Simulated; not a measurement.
Find the missing element

Cell vectors (Å):

```
0.0000 2.1849 2.1849
2.1849 0.0000 2.1849
2.1849 2.1849 0.0000
```

```
atom       a       b       c
   X  0.0000  0.0000  0.0000
   N  0.2500  0.2500  0.2500
```

All numbers below come from r²SCAN, all-electron LAPW, scalar-relativistic. k mesh 8×8×8, fine mesh 16×16×16, fixed occupations, lines of 0.25 eV.

Independent-particle optical response of a crystal from Kohn-Sham bands on the fine mesh, no local fields or excitons; Cartesian axes as in the cell vectors.

| Quantity | Value |
| --- | --- |
| Fine mesh | 16, 16, 16 |
| Line width | 0.25 eV |
| Further gaussian width | 0.3 eV |

```csv
photon energy (eV),dielectric imag xx
0.8,0
1.6,0
2.4,0
3.2,0
4,0
4.8,0.18
5.6,1.1
6.4,3.03
7.2,4.88
8,6.62
8.8,6.53
9.6,3.48
10.4,4.08
11.2,4.06
12,5.39
12.8,5.46
13.6,5.37
14.4,3.53
15.2,2.77
16,1.89
16.8,1.2
17.6,0.96
18.4,0.78
19.2,0.52
20,0.41
```

Task: All X atoms are one element. Which one was computed?

Result: Al; the crystal is AlN (F-43m, a database entry that needn't be its stable phase).

Caveats: semilocal gaps are low, and what follows the gap (onsets, screening, light masses) shifts with it; this zinc-blende form is metastable at ambient conditions; spectra summed at the mesh points alone.

Timing: the r2SCAN band structure behind this (2 atoms in its input) took 31 s of wall time on one thread of Intel Xeon Platinum 8259CL (Skylake/Cascade Lake), with a peak memory of 0.36 GiB. Command: `dft run input.yaml --threads 1 --pin off --max-ram 3072MiB --backend cpu --events-out ev --progress --plain --runs-dir out`. The host was shared, and the program was a development build.
